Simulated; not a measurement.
The system is ZrO2.

```
CELL_PARAMETERS angstrom
5.26000 0.00000 0.00000
0.00000 5.06800 0.00000
0.00000 0.00000 5.07700
ATOMIC_POSITIONS crystal
Zr 0.53000 0.73300 0.25000
Zr 0.47000 0.26700 0.75000
Zr 0.03000 0.26700 0.25000
Zr 0.97000 0.73300 0.75000
O 0.72900 0.46300 0.50000
O 0.27100 0.53700 0.00000
O 0.22900 0.53700 0.50000
O 0.77100 0.46300 0.00000
O 0.86100 0.93200 0.39400
O 0.13900 0.06800 0.89400
O 0.36100 0.06800 0.39400
O 0.63900 0.93200 0.89400
```

Measurements of this composition are mostly on another form, of space group No. 14.

* Program: an electronic-structure code
* Task: relaxation of cell and atoms
* Functional: PBE
* Dispersion: D4
* Potentials or basis: built-in PAW
* Cutoff: 420 eV (not typed: the program's choice for these potentials)
* k mesh: 5 × 5 × 5
* Occupations: fermi-dirac, width 0.05 eV
* Spin: no spin polarisation

At the start: volume 11.28 Å³/atom.

Q: How do energy, volume and symmetry change on relaxing?

A: It ends after 9 steps and the volume is 11.40 Å³/atom (+1.0 %); space group Pca2_1 (No. 29, to 0.05 Å).

The path:
```csv
step,energy change (eV),largest force (eV/Å),volume (Å³)
1,0.0000,0.2457,135.34
2,-0.0151,0.0975,137.05
3,-0.0190,0.0748,136.90
4,-0.0205,0.0969,136.64
5,-0.0219,0.0121,136.65
6,-0.0217,0.0061,136.70
7,-0.0279,0.0062,136.70
8,-0.0277,0.0005,136.75
9,-0.0279,0.0005,136.75
```

Final structure:
```yaml
crystal:
  lattice:
    - [5.28891, 0.00000, 0.00000]
    - [0.00000, 5.07196, 0.00000]
    - [0.00000, 0.00000, 5.09779]
  atoms:
    - { symbol: Zr, position: [0.53078, 0.73352, 0.25180] }
    - { symbol: Zr, position: [0.46922, 0.26648, 0.75180] }
    - { symbol: Zr, position: [0.03078, 0.26648, 0.25180] }
    - { symbol: Zr, position: [0.96922, 0.73352, 0.75180] }
    - { symbol: O, position: [0.72943, 0.46299, 0.49975] }
    - { symbol: O, position: [0.27057, 0.53701, 0.99975] }
    - { symbol: O, position: [0.22943, 0.53701, 0.49975] }
    - { symbol: O, position: [0.77057, 0.46299, 0.99975] }
    - { symbol: O, position: [0.86639, 0.93187, 0.39244] }
    - { symbol: O, position: [0.13361, 0.06813, 0.89244] }
    - { symbol: O, position: [0.36639, 0.06813, 0.39244] }
    - { symbol: O, position: [0.63361, 0.93187, 0.89244] }
```

Caveat: the plane-wave basis is chosen anew once the cell has moved, so the energies of steps on either side of that aren't comparable; the pressure holds a Pulay correction of +0.7 GPa for the finite cutoff.

Timing: the PBE+D4 cell relaxation behind this (12 atoms in its input) took 68 s of wall time on 4 threads of Arm Neoverse V1, with a peak memory of 0.56 GiB. Command: `dft run input.yaml --threads 4 --pin off --max-ram 11264MiB --backend cpu --events-out ev --progress --plain --runs-dir out`. The host was shared with other jobs. The program was a development build.
